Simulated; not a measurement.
**Li2S under changes of volume**

One of the cells (15.344 Å³/atom); the others are scaled copies at fixed shape and fractional positions:

```
S Li
1.0
     0.00000    2.84450    2.84450
     2.84450    0.00000    2.84450
     2.84450    2.84450    0.00000
S Li
1 2
Direct
  0.00000 0.00000 0.00000
  0.75000 0.75000 0.75000
  0.25000 0.25000 0.25000
```

| Item | Value |
| --- | --- |
| Program | unnamed code |
| Functional | PBE |
| Potentials or basis | all-electron LAPW, scalar-relativistic |
| Cutoff | 167 eV (chosen from the basis error) |
| Basis error allowed | 0.001 eV/atom |
| k mesh | 8 × 8 × 8 |
| Occupations | fermi-dirac, width 0.05 eV |
| Spin | no spin polarisation |

```csv
volume (Å³/atom),energy over the lowest point (meV/atom),pressure (GPa),gap on the mesh (eV)
14.423,10.04,3.3,3.34
14.730,4.80,2.2,3.36
15.037,1.51,1.2,3.37
15.344,0.00,0.4,3.39
15.650,?,?,?
15.957,1.66,-1.2,3.41
16.264,4.54,-1.8,3.42
```

Task: What does the run at 15.650 Å³/atom give?

Result: Energy over the lowest point 0.10 meV/atom; pressure -0.4 GPa; gap on the mesh 3.40 eV.

Worked out: A Birch-Murnaghan fit of order 3 (a polynomial in V^(-2/3)) to the other rows has its minimum at 15.48 Å³/atom with B0 = V·E''(V) = 41 GPa and B' = 3.9. It gives 0.10 meV/atom at 15.650 Å³/atom, against the run's 0.10, and -dE/dV = -0.4 GPa, against -0.4. A straight line through the other rows of the gap, of slope 0.657 eV per unit of ln V, gives 3.40 eV, against the run's 3.40.

Energies are extrapolated to zero smearing.

A mesh can miss the band edges.

Cost: 7 timed runs behind this (PBE single point; inputs of 3 atoms) needed 1.6 to 2.2 s of wall time each (median 1.6 s), on 2 threads of Arm Neoverse V1. Launch command: `dft run input.yaml --threads 2 --pin off --max-ram 6144MiB --backend cpu --events-out ev --progress --plain --runs-dir out`. The hosts were shared, so the times are rough. The program was a development build.
